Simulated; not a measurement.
# AlPt: one crystal by all-electron and frozen-core methods

Aim: solve AlPt at one geometry with LAPW, all electrons, PAW on the default files and all-electron PAW on datasets made for the crystal, and see where they agree.

Program: an electronic-structure code. Level of theory: DFT r²SCAN, scalar-relativistic. These are calculated values, not measurements.

## 1. Starting point

The structure is cubic, space group Pm-3m (No. 221). The conventional cell has a = 3.092 Å, b = 3.092 Å, c = 3.092 Å, α = 90.00°, β = 90.00°, γ = 90.00°. Around Al (site symmetry m-3m) lie 8 Pt at 2.68 Å. Pt (site symmetry m-3m) has 8 Al at 2.68 Å as nearest neighbours.

Structure file:

```
CELL_PARAMETERS angstrom
3.09155 0.00000 0.00000
0.00000 3.09155 0.00000
0.00000 0.00000 3.09155
ATOMIC_POSITIONS crystal
Al 0.00000 0.00000 0.00000
Pt 0.50000 0.50000 0.50000
```

Structure from a Materials Project entry, not relaxed further.

Atoms are numbered in the order of the input: Al1, Pt2.

## 2. LAPW, all electrons

Input file input.yaml:

```yaml
crystal:
  lattice:
    - [3.091546, 0.0, 0.0]
    - [0.0, 3.091546, 0.0]
    - [0.0, 0.0, 3.091546]
  atoms:
    - { symbol: Al, position: [0.0, 0.0, 0.0] }
    - { symbol: Pt, position: [0.5, 0.5, 0.5] }
kpoints:
  mp_grid: { grid: [11, 11, 11] }
  band_path:
    path:
      - [0.0, 0.0, 0.0]
      - [0.0, 0.5, 0.0]
      - [0.5, 0.5, 0.0]
      - [0.0, 0.0, 0.0]
      - [0.5, 0.5, 0.5]
      - [0.0, 0.5, 0.0]
      - [0.5, 0.5, 0.5]
      - [0.5, 0.5, 0.0]
    npoints: 8
scf:
  occupations: { method: fermi_dirac, width: 0.03 }
hamiltonian:
  xc: r2scan
  pseudopotentials: { kind: all_electron, lapw: { basis_error: 0.001 } }
output:
  forces: true
  stress: true
  eigenvalues: true
  fatbands: true
  populations: true
  dos: { projected: true, de: 0.2, e_range: [-14, 8] }
```

## 3. PAW on the default files

Edit input.yaml of step 2 so:

```diff
@@ -25,3 +25,3 @@
   xc: r2scan
-  pseudopotentials: { kind: all_electron, lapw: { basis_error: 0.001 } }
+  pseudopotentials: { kind: paw }
 output:
@@ -30,4 +30,5 @@
   eigenvalues: true
-  fatbands: true
+  efg: { contact_densities: true }
   populations: true
+  bader: true
   dos: { projected: true, de: 0.2, e_range: [-14, 8] }
```

## 4. All-electron PAW on datasets made for the crystal

Edit input.yaml of step 3 so:

```diff
@@ -25,3 +25,3 @@
   xc: r2scan
-  pseudopotentials: { kind: paw }
+  pseudopotentials: { kind: all_electron, datasets: crystal }
 output:
@@ -31,4 +31 @@
   efg: { contact_densities: true }
-  populations: true
-  bader: true
-  dos: { projected: true, de: 0.2, e_range: [-14, 8] }
```

(Steps that only read results are left out.)

Before running it: what results should come out? Wanted: pressure; gap; Bader charges.

The runs gave:

| quantity | value |
| --- | --- |
| pressure | LAPW -4.60, PAW -4.75, crystal datasets -4.60 GPa |
| gap (LAPW) | none |
| Bader charges (PAW) | Al1 +2.13, Pt2 -2.13 e |

**Reading.** At this geometry the cell is under tension of 4.6 GPa, so it would shrink if let go. The count of 53 electrons in bands leaves a band partly filled, so there is no gap. Pt 5d carries the largest share, 46 %, of the projected states within 0.3 eV of the Fermi level. The projection holds only the free atom's occupied shells (Al 3s, Al 3p, Pt 6s, Pt 5d in this range). In pressure, PAW differs from LAPW by -0.16 GPa. LAPW took about 1.5 times as long as PAW (29 s against 19 s, on a shared host and with the outputs that each input asks for). Spin-orbit coupling is left out, though the cell holds Pt; in elements this heavy it can shift bands and gaps by tenths of an eV.
